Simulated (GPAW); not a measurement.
Wanted: an ASE script for a GPAW 26.7.0 run.

* Task: relaxation of cell and atoms
* Functional: PBEsol
* Dispersion: D3
* Potentials or basis: PAW data sets generated in the run's folder for this functional
* Cutoff: 600 eV
* Basis: pw
* k mesh: 8 × 8 × 4
* Occupations: fermi-dirac, width 0.05 eV
* Spin: no spin polarisation
* Maxiter: 150
* Optimizer: BFGS
* Fmax: 0.02 eV/Å
* Max steps: 60
* Convergence: density=1e-05 forces=0.0001

The system is Au.

```
CELL_PARAMETERS angstrom
1.41131 -2.55593 0.00000
1.41131 2.55593 0.00000
0.00000 0.00000 4.89317
ATOMIC_POSITIONS crystal
Au 0.33467 0.66533 0.25000
Au 0.66533 0.33467 0.75000
```

This isn't the form of Au at room conditions, which is fcc.

The input as run:

run.py

```python
from ase import Atoms
from ase.calculators.mixing import SumCalculator
from ase.filters import FrechetCellFilter
from ase.io import write
from ase.optimize import BFGS
from dftd3.ase import DFTD3
from gpaw import GPAW, PW, setup_paths

setup_paths.insert(0, '.')

atoms = Atoms(['Au', 'Au'],
              cell=[[1.411309965, -2.555933025, 0.0],
                    [1.411309965, 2.555933025, 0.0],
                    [0.0, 0.0, 4.89316961]],
              scaled_positions=[[0.33467203, 0.66532797, 0.25],
                                [0.66532797, 0.33467203, 0.75]],
              pbc=True)

calc = GPAW(mode=PW(600),
            xc='PBEsol',
            kpts={'size': (8, 8, 4), 'gamma': True},
            occupations={'name': 'fermi-dirac', 'width': 0.05},
            nbands=23,
            convergence={'density': 1e-05, 'forces': 0.0001},
            maxiter=150,
            txt='gpaw.txt')
atoms.calc = SumCalculator([calc, DFTD3(method='pbesol', damping='d3zero')])
opt = BFGS(FrechetCellFilter(atoms), trajectory='relax.traj', logfile='-')
done = opt.run(fmax=0.02, steps=60)
calc.write('gs.gpw')
write('result.traj', atoms)
print('Converged:', done)
print('Cell:', atoms.cell.cellpar().round(4))
print('Volume:', round(atoms.get_volume(), 4))
print(atoms.get_scaled_positions().round(5))
```

Potentials or basis: PAW data sets generated in the run's folder for this functional, pw.

Command:

```sh
$ gpaw-setup -f PBEsol Au
$ OMP_NUM_THREADS=1 python run.py
```

Results of the run:

The relaxed volume is 16.88 Å³/atom, the relaxed cell is a = 2.948 Å, b = 2.948 Å, c = 4.690 Å, α = 90.00°, β = 90.00°, γ = 124.05° and the space group after relaxing (to 0.05 Å) is Cmcm (No. 63). The energy gained by relaxing is 26.1 meV/atom, the ionic steps are 13 and the pressure after relaxing is 0.0 GPa. The band gap on the k mesh is none (metal or under the smearing width). The dispersion energy per atom is -0.559 eV.

Caveat: with this Au data set, volumes or pressures lay over 1.5 % or 2 GPa off other programs in two to four cells of ten; the real-space grid changes only in steps as the cell moves; pairwise dispersion overbinds metals, which lowers pressure and volume.

It took 4.1 min on 1 thread of Intel(R) Xeon(R) 6975P-C (Granite Rapids) (shared host), peak memory 0.34 GiB.
